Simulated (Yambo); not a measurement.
# ZrSe2 (P-3m1) in Yambo: notebook, part 2 of 2

Yambo 5.3.0. The steps go on from the part before.

## (4) Optical spectrum by the Bethe-Salpeter equation, PBE

File bse2.in:

```
optics
bse
bss
rim_cut
tddft
RandQpts= 1000000
RandGvec= 50 RL
BSKmod= "ALDA"
BSEmod= "retarded"
BSSmod= "d"
% BSEQptR
 1 | 1 |
%
% BSEBands
 20 | 26 |
%
BSENGexx= 30 Ry
BSENGfxc= 5 Ry
% BEnRange
 0 | 10 | eV
%
% BDmRange
 0.05 | 0.05 | eV
%
BEnSteps= 200
% BLongDir
 1 | 1 | 1 |
%
BSEprop= "abs"
WRbsWF
% KfnQP_E
 1.56 | 1.0 | 1.0 |
%
```

File scf.in:

```
&CONTROL
  calculation = 'scf'
  prefix = 'pwscf'
  outdir = './tmp'
  pseudo_dir = './pseudo'
/
&SYSTEM
  ibrav = 0
  nat = 3
  ntyp = 2
  ecutwfc = 86
  nbnd = 31
  occupations = 'smearing'
  smearing = 'fd'
  degauss = 0.00367493
  force_symmorphic = .true.
/
&ELECTRONS
  conv_thr = 6d-10
  electron_maxstep = 120
  mixing_beta = 0.5
/
ATOMIC_SPECIES
Zr    91.2240 Zr.upf
Se    78.9710 Se.upf
CELL_PARAMETERS angstrom
   3.7980000000    0.0000000000    0.0000000000
  -1.8990000000    3.2891644836    0.0000000000
   0.0000000000    0.0000000000    6.1920000000
ATOMIC_POSITIONS angstrom
Zr     0.0000000000    0.0000000000    0.0000000000
Se     1.8990000002    1.0963881611    4.6440000000
Se    -0.0000000002    2.1927763225    1.5480000000
K_POINTS automatic
12 12 6 0 0 0
```

File nscf.in:

```
&CONTROL
  calculation = 'nscf'
  prefix = 'pwscf'
  outdir = './tmp'
  pseudo_dir = './pseudo'
/
&SYSTEM
  ibrav = 0
  nat = 3
  ntyp = 2
  ecutwfc = 86
  nbnd = 62
  occupations = 'fixed'
  force_symmorphic = .true.
/
&ELECTRONS
  conv_thr = 1d-08
  diago_full_acc = .true.
  diago_thr_init = 1d-06
/
ATOMIC_SPECIES
Zr    91.2240 Zr.upf
Se    78.9710 Se.upf
CELL_PARAMETERS angstrom
   3.7980000000    0.0000000000    0.0000000000
  -1.8990000000    3.2891644836    0.0000000000
   0.0000000000    0.0000000000    6.1920000000
ATOMIC_POSITIONS angstrom
Zr     0.0000000000    0.0000000000    0.0000000000
Se     1.8990000002    1.0963881611    4.6440000000
Se    -0.0000000002    2.1927763225    1.5480000000
K_POINTS automatic
6 6 4 0 0 0
```

Potentials or basis: PseudoDojo 0.4.1 SR PBE standard.

Run with:

```
$ OMP_NUM_THREADS=1 pw.x -in scf.in > scf.out
$ OMP_NUM_THREADS=1 pw.x -in nscf.in > nscf.out
$ cd tmp/pwscf.save; p2y; mv SAVE ../..; cd ../..
$ OMP_NUM_THREADS=1 yambo
$ mkdir -p bse2; ln -s $PWD/g0w00/ndb.RIM bse2/
$ OMP_NUM_THREADS=1 yambo -F bse2.in -J bse2 -C bse2_out
$ OMP_NUM_THREADS=1 ypp -J bse2 -C bse2_out -e s -b 1
```

Yambo's report:

```text
[... sections 02.01 to 02.04 as in the set-up run ...]

  [02.05] Energies & Occupations
  ==============================

  [X] === General ===
  [X] Electronic Temperature                        :  0.000000  0.000000 [eV K]
  [X] Bosonic    Temperature                        :  0.000000  0.000000 [eV K]
  [X] Finite Temperature mode                       : no
  [X] El. density                                   :  0.56883E+24 [cm-3]
  [X] Fermi Level                                   :  9.093510 [eV]

  [X] === Gaps and Widths ===
  [X] Conduction Band Min                           :  0.371959 [eV]
  [X] Valence Band Max                              :  0.000000 [eV]
  [X] Filled Bands                                  :  22
  [X] Empty Bands                                   :   23   62
  [X] Direct Gap                                    :  1.048965 [eV]
  [X] Direct Gap localized at k                     :  1
  [X] Indirect Gap                                  :  0.371959 [eV]
  [X] Indirect Gap between kpts                     :   1  12
  [X] Last valence band width                       :  2.025963 [eV]
  [X] 1st conduction band width                     :  1.386276 [eV]

 [03] Transferred momenta grid and indexing
 ==========================================

 IBZ Q-points                                      :  24
 BZ  Q-points                                      :  144

 K/Q-points units:
 rlu = crystal or reduced units; cc = cartesian coordinates; iku = interal k-units

 Q [ 1]         [rlu]:  0.000000  0.000000  0.000000
 Q [ 2]         [rlu]:  0.000000  0.000000  0.250000
 Q [ 3]         [rlu]:  0.000000  0.000000 -0.500000
 Q [ 4]         [rlu]: -0.13450E-16  0.16667       0.0000
 Q [ 5]         [rlu]: -0.13450E-16  0.16667      0.25000
 Q [ 6]         [rlu]: -0.13450E-16  0.16667     -0.50000
 Q [ 7]         [rlu]: -0.26899E-16  0.33333       0.0000
 Q [ 8]         [rlu]: -0.26899E-16  0.33333      0.25000
 Q [ 9]         [rlu]: -0.26899E-16  0.33333     -0.50000
 Q [10]         [rlu]:  0.40349E-16 -0.50000       0.0000
 Q [11]         [rlu]:  0.40349E-16 -0.50000      0.25000
 Q [12]         [rlu]:  0.40349E-16 -0.50000     -0.50000
 Q [13]         [rlu]:  0.166667  0.166667  0.000000
 Q [14]         [rlu]:  0.166667  0.166667  0.250000
 Q [15]         [rlu]:  0.166667  0.166667 -0.500000
 Q [16]         [rlu]:  0.166667  0.333333  0.000000
 Q [17]         [rlu]:  0.166667  0.333333  0.250000
 Q [18]         [rlu]:  0.166667  0.333333 -0.500000
 Q [19]         [rlu]:  0.333333  0.333333  0.000000
 Q [20]         [rlu]:  0.333333  0.333333  0.250000
[... 269 lines left out ...]
   [BSK] N. of matrices :  1

   [07.01.03] Loading Dipoles @q1
   ==============================

   [07.01.04] Independent Particles properties @q1
   ===============================================

   [07.01.05] TDDFT Kernel @q1 (Resonant ALDA EXCHANGE)
   ====================================================

   [BSE] Exchange components :  1461
   [BSE] ALDA        components :  111

   [07.01.06] Main kernel loop
   ===========================

   [WR./bse2//ndb.BS_Q1_CPU_0]-----------------------------------------------------
    Brillouin Zone Q/K grids (IBZ/BZ)                :   24  144   24  144
    RL vectors                                       :   8581 [WF]
    Coulomb cutoff potential                         : none
    Parallel CPUs
    Parallel Roles
    Fragmentation                                    : no
    BS kernel          wavefunctions                 : Perdew, Burke & Ernzerhof(X)+Perdew, Burke & Ernzerhof(C)
    Static diel. fun.  energies                      : Perdew, Burke & Ernzerhof(X)+Perdew, Burke & Ernzerhof(C)
    wavefunctions                                    : Perdew, Burke & Ernzerhof(X)+Perdew, Burke & Ernzerhof(C)
    [K] Identifier                                   :   4933
    [K] Dimension                                    :  1728
    [K] Bands                                        :  20  26
    [K] Exchange                                     : yes [res]
    [K] Correlation                                  : no [res]
    [K] Kernel`s coupling                            : no
    [K] Exchange                                     : no [cpl]
    [K] Correlation                                  : no [cpl]
    [K] W interaction is bare                        : no
    [K] ALDA kernel in R-space                       : yes
    [K] RL vectors                                   :  1461 [exchange]
    [K] E/h energy range                             : -1.000000 -1.000000 [eV]
    [K] Coupling range                               :  100.0000  100.0000 [o/o]
    [K] Kernel long-range exchange                   : BAR
   [xc] Functional : Perdew, Burke & Ernzerhof(X)+Perdew, Burke & Ernzerhof(C)
   [xc] LIBXC used to calculate xc functional
    PP Number of Atomic Species                      :  2
    NLCC RL compoments                               :   56217

  [07.02] BSE solver(s) @q1
  =========================

  [07.03] Diago Solver @q1
  ========================

  [WR./bse2//ndb.BS_diago_Q1]-----------------------------------------------------
   BS kernel          energies                      : Perdew, Burke & Ernzerhof(X)+Perdew, Burke & Ernzerhof(C)+ user defined corrections @E
   [K] Identifier                                   :   4933
   [K] Dimension                                    :  1728
   [K] Bands                                        :  20  26
   [K] Exchange                                     : yes [res]
   [K] Correlation                                  : no [res]
   [K] Kernel`s coupling                            : no
   [K] Exchange                                     : no [cpl]
   [K] Correlation                                  : no [cpl]
   [K] W interaction is bare                        : no
   [K] ALDA kernel in R-space                       : yes
   [K] RL vectors                                   :  1461 [exchange]
   [K] E/h energy range                             : -1.000000 -1.000000 [eV]
   [K] Coupling range                               :  100.0000  100.0000 [o/o]
   [K] Kernel long-range exchange                   : BAR
   [BSS] Eigenstates included                       : yes
   [BSS] Field direction                            :  0.577350E-5  0.577350E-5  0.577350E-5
   [BSS] Eigenstates computed                       :  1728
   [BSS] Number of BSE matrices                     :  1
```

o-bse2.exc_qpt1_E_sorted:

```text
# [K] Identifier                                  :   4933
# [K] Dimension                                   :  1728
# [K] Bands                                       :  20  26
# [K] Exchange                                    : yes [res]
# [K] Correlation                                 : no [res]
# [K] Kernel`s coupling                           : no
# [K] Exchange                                    : no [cpl]
# [K] Correlation                                 : no [cpl]
# [K] W interaction is bare                       : no
# [K] ALDA kernel in R-space                      : yes
# [K] RL vectors                                  :  1461 [exchange]
# [K] E/h energy range                            :  -1.00000000     -1.00000000    [eV]
# [K] Coupling range                              :   100.000000      100.000000    [o/o]
# [K] Kernel long-range exchange                  : BAR
#
#
# Atom 1 with Z 40 [cc]:  0.00000000      0.00000000      0.00000000
# Atom 1 with Z 34 [cc]:  3.58858991      2.07187335      8.77588812
# Atom 2 with Z 34 [cc]:-0.37794522E-09   4.1437467       2.9252960
#
#    Maximum Residual Value =  0.80579E+00
#
#    E [ev]             Strength           Index
#
     2.60913980        0.554604659E-2      1.00000000
     2.60913981        0.643812756E-3      2.00000000
     2.6685227         0.42307236E-10      3.0000000
     2.66966247        0.251534847E-3      4.00000000
     2.66974181        0.478131783         5.00000000
     2.66974201        0.273208897E-1      6.00000000
[... 48 lines left out ...]
     3.27161214        0.108805493E-8      55.0000000
     3.27214245        0.338264500E-1      56.0000000
[... 1674 further lines ...]
```

Results:

```
Band gap on the k mesh, mean-field level : 0.37 eV, indirect (least direct gap 1.05 eV)
Lowest exciton energy                    : 2.61 eV
Lowest bright exciton energy             : 2.61 eV
```

Dielectric function (along the field direction of the input):
| energy (eV) | real part | imaginary part |
| --- | --- | --- |
| 0.25 | 8.56 | 0.01 |
| 0.45 | 8.64 | 0.03 |
| 0.70 | 8.82 | 0.05 |
| 0.95 | 9.10 | 0.07 |
| 1.21 | 9.51 | 0.10 |
| 1.46 | 10.08 | 0.14 |
| 1.71 | 10.90 | 0.20 |
| 1.96 | 12.15 | 0.31 |
| 2.21 | 14.26 | 0.57 |
| 2.46 | 18.85 | 1.62 |
| 2.71 | 23.02 | 20.03 |
| 2.96 | 11.06 | 11.05 |
| 3.22 | 29.32 | 15.07 |
| 3.47 | 4.46 | 32.11 |
| 3.72 | -17.83 | 13.41 |
| 3.97 | -5.55 | 3.14 |
| 4.22 | -5.43 | 5.14 |
| 4.47 | -1.17 | 2.75 |
| 4.72 | -1.03 | 3.12 |
| 4.97 | 3.17 | 2.87 |
| 5.23 | -0.01 | 6.45 |
| 5.48 | 0.71 | 5.07 |
| 5.73 | 1.10 | 3.77 |
| 5.98 | 0.96 | 8.09 |
| 6.23 | -0.84 | 8.91 |
| 6.48 | -1.88 | 6.13 |
| 6.73 | -2.97 | 2.31 |
| 6.98 | -1.43 | 4.08 |
| 7.24 | -3.68 | 3.46 |
| 7.49 | -2.86 | 2.71 |
| 7.74 | -1.55 | 2.72 |
| 7.99 | -2.29 | 2.31 |
| 8.24 | -1.33 | 1.06 |
| 8.49 | 2.97 | 4.93 |
| 8.74 | -7.69 | 2.17 |
| 8.99 | -4.06 | 0.36 |
| 9.25 | -2.88 | 0.16 |
| 9.50 | -2.25 | 0.10 |
| 9.75 | -1.83 | 0.07 |
| 10.00 | -1.52 | 0.05 |

Lowest exciton energies (eV): 2.61, 2.61, 2.67, 2.67, 2.67, 2.67, 2.74, 2.74

Excitons:
```csv
energy (eV),strength (relative to the strongest)
2.609,0.0055
2.609,0.00064
2.669,4.2e-11
2.670,0.00025
2.670,0.48
2.670,0.027
2.738,1.5e-13
2.738,7.8e-13
2.738,6e-13
2.738,9.7e-13
2.739,6.3e-11
2.741,9.4e-05
```

Caveat: the LDA kernel is used on GGA states, which is inconsistent by a few percent; the scissor is the correction of the direct gap in an earlier G0W0 run on the same states; spectra need much finer meshes, so this one isn't converged.

## (5) Against experiment

Step 2. A measured gap of ZrSe2 is 1.2 eV (indirect; quoted in “Stress-Tuned Optical Transitions in Layered 1T-MX2 (M= Hf, Zr, Sn; X= S, Se) Crystals”, 2022, arxiv:2210.12074); the calculated 1.76 eV misses it by +0.56 eV. Spin-orbit coupling on Se, Zr is left out. The value is that of G0W0 on PBE, without temperature or zero-point motion.

Step 3. A measured gap of ZrSe2 is 1.2 eV (indirect; quoted in “Stress-Tuned Optical Transitions in Layered 1T-MX2 (M= Hf, Zr, Sn; X= S, Se) Crystals”, 2022, arxiv:2210.12074); the calculated 0.37 eV misses it by -0.83 eV. Spin-orbit coupling on Se, Zr is left out. The value is that of PBE on a finite k mesh, which can miss the band edges, without temperature or zero-point motion. Semilocal functionals fall short of measured gaps as a rule.

Step 4. Against the measured gap of ZrSe2, 1.2 eV (indirect; quoted in “Stress-Tuned Optical Transitions in Layered 1T-MX2 (M= Hf, Zr, Sn; X= S, Se) Crystals”, 2022, arxiv:2210.12074), the calculated 0.37 eV is off by -0.83 eV. Spin-orbit coupling on Se, Zr is left out. The value is that of PBE on a finite k mesh, which can miss the band edges, without temperature or zero-point motion. Semilocal functionals fall short of measured gaps as a rule.
